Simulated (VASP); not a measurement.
Runs of VASP 6.6.1 on InCl. The structure is orthorhombic, space group Cmcm (No. 63). Conventional cell: a = 4.249 Å, b = 11.891 Å, c = 4.368 Å, α = 90.00°, β = 90.00°, γ = 90.00°. In (site symmetry m2m) is surrounded by 5 Cl at 2.83 to 3.10 Å. Cl (site symmetry m2m) has 5 In at 2.83 to 3.10 Å as nearest neighbours. The cell comes from a database or a generator and needn't be the stable form of this composition.

| level | potentials or basis | k mesh | cutoff (eV) | smearing | further INCAR settings | gap on the mesh (eV) | pressure (GPa) | largest force (eV/Å) |
| --- | --- | --- | --- | --- | --- | --- | --- | --- |
| PBEsol | VASP PAW PBE potentials, release 64 (In_d, Cl) | 8 × 8 × 6 | 700 | gaussian 0.02 eV | ALGO = Fast; EDIFF = 1e-06 | 0.75 | 0.1 | 0.01 |
| PBEsol | VASP PAW PBE potentials, release 64 (In_d, Cl_h) | 8 × 8 × 6 | 900 | gaussian 0.02 eV | ALGO = Fast; EDIFF = 1e-06 | 0.75 | 0.0 | - |
| PBEsol | VASP PAW PBE potentials, release 64 (In_d, Cl) | 8 × 8 × 6 | 520 | gaussian 0.5 eV | ALGO = Fast; EDIFF = 1e-06 | 0.75 | -0.1 | - |
| PBEsol | VASP PAW PBE potentials, release 64 (In_d, Cl) | 10 × 10 × 10 | 520 | gaussian 0.02 eV | ALGO = Fast; EDIFF = 1e-06 | 0.84 | 0.0 | - |
| r2SCAN | VASP PAW PBE potentials, release 64 (In_d, Cl) | 8 × 8 × 6 | 520 | gaussian 0.02 eV | ALGO = Normal; EDIFF = 1e-06 | (a) | (b) | 0.08 |

Alike in all rows: task single point; no spin polarisation; cell as given.

Task: Estimate the missing entries.

Result: (a) 1.02; (b) 1.4.

Caveats: the PAW data sets were made with another functional, which shifts forces and pressure a little; spin-orbit coupling is left out, which moves the levels of the heavy elements.

A k mesh can miss the band edges, and the runs leave out spin-orbit coupling on In.

Wall time of the runs with 4 atoms in the input: PBEsol single point (4 runs), 3.5 to 10 min each; r2SCAN single point, 20 min. They ran on one MPI rank of AMD EPYC 9R45 (Zen 5). Launch command: `mpirun -np 1 vasp_std > vasp.out`. Each time covers all that its run computed. The hosts were shared, so the times are rough.
